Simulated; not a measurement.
# AlH3, one structure, two calculations

Cell: a computed structure from the Materials Project (it need not be an observed phase), taken as it stands.

```cif
data_AlH3
_symmetry_space_group_name_H-M 'Fd-3m:1'
_symmetry_Int_Tables_number 227
_cell_length_a 8.9787
_cell_length_b 8.9787
_cell_length_c 8.9787
_cell_angle_alpha 90.000
_cell_angle_beta 90.000
_cell_angle_gamma 90.000
loop_
_atom_site_label
_atom_site_type_symbol
_atom_site_symmetry_multiplicity
_atom_site_Wyckoff_symbol
_atom_site_fract_x
_atom_site_fract_y
_atom_site_fract_z
Al Al 16 c 0.6250 0.3750 0.8750
H H 48 f 0.5000 0.5000 0.8051
```

One atom of each set is listed; the run and its k-mesh use a cell of 16 atoms with edges of 6.35, 6.35, 6.35 Å.

First run. Computed with an electronic-structure code: DFT, PBE, plane waves and PAW, scalar-relativistic, 420 eV cutoff, Γ-centred 6×6×6 k-points, Fermi–Dirac smearing 0.02 eV.

```
site  V_zz (10²¹ V/m²)     η
  Al              0.14  0.00
   H              1.26  0.20
```

Second run. The same atoms and settings, except that the functional is r2SCAN and the cutoff is 500 eV.

(1) Given the first result, estimate the second.

Results:

(1) 

```csv
site,V_zz,η,change of V_zz
Al,0.10,0.00,-0.04
H,1.28,0.19,+0.02
```

The largest change of V_zz is on Al, from 0.14 to 0.10. In per cent, |V_zz| changes by +1 on H (all sites that start above 0.5).

For the second run: With these PAW files V_zz is typically within 2 to 3 % of all-electron values, but misses above 10 % occur on Al.

Run times: of two timed runs behind this (inputs of 16 atoms), the shorter needed 6.6 s of wall time and the longer 15 s, on one thread of Arm Neoverse V1. Launch command: `dft run input.yaml --threads 1 --pin off --max-ram 2560MiB --backend cpu --events-out ev --progress --plain --runs-dir out`. The hosts were shared, so the times are rough. The program was a development build.
